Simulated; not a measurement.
**Cu3Pd: the effect of functional**

The system is Cu3Pd.

```
CELL_PARAMETERS angstrom
3.61467 0.00000 0.00000
0.00000 3.61467 0.00000
0.00000 0.00000 3.61467
ATOMIC_POSITIONS crystal
Pd 0.00000 0.00000 0.00000
Cu 0.50000 0.50000 0.00000
Cu 0.50000 0.00000 0.50000
Cu 0.00000 0.50000 0.50000
```

The cell isn't the ideal one: volume scaled by 0.94.

Alike in all runs:

| Property | Result |
| --- | --- |
| Program | unnamed code |
| Task | single point |
| Potentials or basis | all-electron LAPW, scalar-relativistic |
| Basis error allowed | 0.002 eV/atom |
| k mesh | 7 × 7 × 7 |
| Occupations | fermi-dirac, width 0.05 eV |
| Spin | no spin polarisation |

```csv
functional,cutoff,pressure (GPa)
LDA,282 eV (chosen from the basis error),?
PBEsol,283 eV (chosen from the basis error),6.5
r2SCAN,283 eV (chosen from the basis error),9.2
```

Q: What does the run with functional LDA give?

A: Pressure -0.2 GPa.

Wall times with 4 atoms in the input: LDA single point, 8.4 s; PBEsol single point, 11 s; r2SCAN single point, 15 s. They ran on 2 threads of Intel Xeon Platinum 8488C (Sapphire Rapids). This isn't a like-for-like benchmark. The hosts were shared, so the times are rough. The program was a development build.
